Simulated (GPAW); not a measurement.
Runs of GPAW 26.7.0 on TiO2. Symmetry: P4_2/mnm, No. 136, tetragonal system. Conventional cell: a = 4.600 Å, b = 4.600 Å, c = 2.959 Å, α = 90.00°, β = 90.00°, γ = 90.00°. Around Ti (site symmetry mmm) lie 6 O at 1.95 to 1.98 Å. O (site symmetry m2m) is surrounded by 3 Ti at 1.95 to 1.98 Å. The cell is a database's computed one.

```csv
task,level,potentials or basis,cell,k mesh,cutoff (eV),maxiter,optimizer,fmax,max steps,target pressure,gap on the mesh (eV),pressure (GPa),largest force (eV/Å)
relaxation of cell and atoms,r2SCAN,"GPAW PAW data sets (gpaw-data 1.2.1), pw",relaxed,4 × 4 × 6,800,150,LBFGS,0.01 eV/Å,40,-,2.22,0.1,0.01
relaxation of cell and atoms,PW91+D3(BJ),"PAW data sets generated in the run's folder for this functional, pw",relaxed to 2 GPa,4 × 4 × 6,800,150,BFGS,0.02 eV/Å,60,2 GPa,(c),1.9,0.01
single point,LDA,"the program's PAW data sets (release 1.2.1) made for this functional, pw",as given,5 × 5 × 7,650,80,-,-,-,-,1.79,-10.9,0.10
band structure,LDA,"JTH PAW 2.0, LDA, pw",as given,4 × 4 × 6,800,150,-,-,-,-,1.77,-9.1,0.12
band structure,r2SCAN,"GPAW PAW data sets (gpaw-data 1.2.1), pw",as given,4 × 4 × 6,800,150,-,-,-,-,2.22,(a),(b)
```

Alike in all rows: no spin polarisation; smearing fermi-dirac 0.05 eV.

Fill in the values left out.

(a) 0.5; (b) 0.02; (c) 1.86.

Caveats: the real-space grid changes only in steps as the cell moves (some runs); the PAW data sets were made with another functional, which shifts forces and pressure a little (some runs); the cutoff is short for stress and forces, so pressures can be off by a GPa or more (some runs); an odd mesh through Γ misses points on the zone boundary, where band edges often lie (some runs); the program truncates these outside data sets (some runs).

Runs at the PBE level aren't shown here.

Wall-clock times with 6 atoms in the input: LDA single point, 80 s; PW91+D3(BJ) cell relaxation, 2.2 min; LDA band structure, 2.2 min; r2SCAN band structure, 6.5 min; r2SCAN cell relaxation, 9.4 min. They ran on one thread of Arm Neoverse V1 or Arm Neoverse V2. Each time covers all that its run computed. The hosts were shared with other jobs.
